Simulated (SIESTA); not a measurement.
# PdPt under changes of volume

One of the cells (15.117 Å³/atom); the others are scaled copies at fixed shape and fractional positions:

```
CELL_PARAMETERS angstrom
1.38340 0.79871 4.56037
-1.38340 0.79871 4.56037
0.00000 -1.59741 4.56037
ATOMIC_POSITIONS crystal
Pt 0.50000 0.50000 0.50000
Pd 0.00000 0.00000 0.00000
```

The cell comes from a database or a generator and needn't be the stable form of this composition.

| Quantity | Value |
| --- | --- |
| Program | SIESTA 5.4.2 |
| Functional | LDA |
| Potentials or basis | PseudoDojo 0.4 standard (LDA files) |
| Basis | DZP (energy shift 0.003 Ry; two zetas on semicore shells) |
| Grid cutoff | 800 Ry |
| Energy shift | 0.003 Ry |
| k mesh | 11 × 11 × 11 |
| Occupations | fermi-dirac, width 0.05 eV |
| Spin | no spin polarisation |

```csv
volume (Å³/atom),energy over the lowest point (meV/atom),pressure (GPa)
14.210,?,?
14.512,0.00,0.5
14.814,4.63,-4.9
15.117,18.77,-9.6
15.419,41.06,-13.7
15.721,70.56,-17.2
16.024,106.37,-20.3
```

Question: What does the run at 14.210 Å³/atom give?

Answer: Energy over the lowest point 6.42 meV/atom; pressure 6.7 GPa.

Worked out: A Birch-Murnaghan fit of order 3 (a polynomial in V^(-2/3)) to the other rows has its minimum at 14.53 Å³/atom with B0 = V·E''(V) = 274 GPa and B' = 5.5 at fixed shape and positions, which overstates the stiffness. It gives 6.18 meV/atom at 14.210 Å³/atom, against the run's 6.42, and -dE/dV = 6.4 GPa, against 6.7.

Energies are extrapolated to zero smearing.

Caveats: short orbitals over semicore shells can move pressures by several GPa; the basis of atomic orbitals isn't converged, which shifts pressures, moduli and gaps.

Timing: 7 timed runs behind this (LDA single point; inputs of 2 atoms) took 2.7 to 3.1 min of wall time each (median 2.9 min), on one thread of Intel Xeon 6975P-C (Granite Rapids). Launch command of the longest: `siesta < PdPt.fdf > PdPt.out 2>&1`. The hosts were shared with other jobs.
